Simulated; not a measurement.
Crystal: Li2FeS2.

```
Fe S Li
1.0
     3.88636    0.00000    0.00000
    -1.94318    3.36568    0.00000
     0.00000    0.00000    6.21430
Fe S Li
1 2 2
Direct
  0.33333 0.66667 0.62495
  0.33333 0.66667 0.24884
  0.00000 0.00000 0.74789
  0.66667 0.33333 0.03154
  0.00000 0.00000 0.34678
```

The cell comes from a database or a generator and needn't be the stable form of this composition.

| Property | Result |
| --- | --- |
| Program | unnamed code |
| Task | single point |
| Functional | PBE |
| Potentials or basis | built-in PAW |
| Cutoff | 420 eV (not typed: the program's choice for these potentials) |
| k mesh | 8 × 8 × 5 |
| Occupations | fermi-dirac, width 0.05 eV |
| Spin | collinear spin, ferromagnetic start |
| Starting moments | [3.0, 0.0, 0.0, 0.0, 0.0] μB |

On this cell: pressure -0.2 GPa; largest force 0.059 eV/Å; net moment 3.99 μB per cell; site moments Fe +3.22; S +0.12, +0.19; Li +0.02, +0.00 μB; band gap on the k mesh none (metal or under the smearing width).

The same run follows on a disturbed copy (atoms moved at random, drawn with an rms of 0.05 Å):

```
Fe S Li
1.0
     3.88636    0.00000    0.00000
    -1.94318    3.36568    0.00000
     0.00000    0.00000    6.21430
Fe S Li
1 2 2
Direct
  0.32998 0.67541 0.62884
  0.31911 0.66574 0.24680
  0.99969 0.99415 0.75669
  0.68066 0.33055 0.03161
  0.98680 0.99278 0.34790
```

Q: What changes?

A: The energy (extrapolated to zero smearing) moves by +5.7 meV/atom; pressure -0.6 GPa; largest force 0.401 eV/Å; net moment 3.99 μB per cell; site moments Fe +3.22; S +0.11, +0.18; Li +0.01, +0.00 μB; band gap on the k mesh none (metal or under the smearing width).

Forces in eV/Å, atoms in the order of the input:
```
Fe   0.186 -0.206 -0.133
S    0.167 -0.059  0.356
S   -0.231  0.174 -0.277
Li  -0.094  0.001  0.017
Li  -0.028  0.090  0.037
```

Stress tensor (GPa, compression positive):
```
 0.41 -0.53 -0.29
-0.53 -0.86  0.30
-0.29  0.30 -1.38
```

Caveats: a cell with one magnetic atom can't hold antiferromagnetic order, which such compounds often take.

Timing: of two timed runs behind this (PBE single point; inputs of 5 atoms), the shorter took 23 s of wall time and the longer 2.3 min, on 2 threads of Intel Xeon at 2.5 GHz (Skylake/Cascade Lake). Launch command: `dft run input.yaml --threads 2 --pin off --max-ram 5120MiB --backend cpu --events-out ev --progress --plain --runs-dir out`. The hosts were shared, and the program was a development build.
